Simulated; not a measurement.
**FeBiO3: computed properties**

Theory: DFT PBE, scalar-relativistic, plane waves, PAW.

Plane waves to 420 eV, a k mesh through Γ of 10×10×10 on the computed 5-atom cell and Gaussian smearing (0.10 eV); collinear spin from starting moments 2.7 0.0 0.0 0.0 0.0 μB.

The structure is relaxed at this level of theory with its symmetry kept, and needn't be the ground state of this composition.

```yaml
crystal:
  lattice:
    - [3.85672, 0.00000, 0.00000]
    - [0.00000, 3.85672, 0.00000]
    - [0.00000, 0.00000, 3.85672]
  atoms:
    - { symbol: Fe, position: [0.50000, 0.50000, 0.50000] }
    - { symbol: Bi, position: [0.00000, 0.00000, 0.00000] }
    - { symbol: O, position: [0.50000, 0.50000, 0.00000] }
    - { symbol: O, position: [0.00000, 0.50000, 0.50000] }
    - { symbol: O, position: [0.50000, 0.00000, 0.50000] }
```

Formation energy from the elements' standard states (uncorrected)?

-1.035 eV/atom.

Kohn–Sham band gap?

none (metal).

Density of states at the Fermi level?

2.4 states/eV per cell.

Orbital (Löwdin) character within 0.5 eV of the Fermi level?

Fe 3d 71 %, O 2p 17 %, Bi 6p 9 %.

Bader charge by site (e)?

Fe (1 in the cell) 1.59, Bi (1 in the cell) 1.82, O (3 in the cell) -1.14.

Total moment?

2.96 μB per cell.

Moment by site (μB)?

Fe1 2.47, O3 0.07, O4 0.07, O5 0.07.

Spin-orbit coupling is left out, which matters for the bands of heavy elements. Moments started parallel, and an antiferromagnetic order may lie lower.

Only this magnetic start was tried.

Another cell of FeBiO3 relaxed alike, in P4mm, lies 126 meV/atom lower, so this cell isn't the stable form at this level.

It was relaxed from a cell as deposited in COD. Löwdin shares on free-atom orbitals overweight diffuse shells.

Timing: 3 of the runs behind this (inputs of 5 atoms) took 57 s to 4.7 min of wall time each, on one thread of Arm Neoverse V2. Launch command: `dft run input.yaml --threads 1 --pin off --max-ram 2560MiB --backend cpu --events-out ev --progress --plain --runs-dir out`. The hosts were shared with other jobs. The program was a development build.
